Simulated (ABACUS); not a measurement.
# K (Fm-3m) in ABACUS: equation of state, part 2 of 2

ABACUS 3.10.1.

## (9) Equation of state, PBE

Potentials or basis: PseudoDojo NC SR 0.4.1 PBE standard, plane waves.

No new run: the results of the series are fitted here.

Results:

```yaml
Equilibrium_volume: "73.63 Å³/atom (rough: see the caveat)"
Bulk_modulus: 3.6 GPa (rough)
```

Energy against volume, from the lowest point:
```
volume (Å³/atom)  energy (meV/atom)
          73.363               0.00
          74.924               0.24
          76.485               1.15
          78.046               2.68
          79.607               4.78
          81.167               7.37
          82.728              10.42
```

Caveat: the minimum lies near or beyond the end of the volumes run.

Timing: the PBE equation of state behind this took 46 s of wall time on 4 MPI ranks of AMD EPYC 7R13 (Zen 3). The command was `OMP_NUM_THREADS=1 mpirun -np 4 abacus > log`. The host was shared with other jobs.
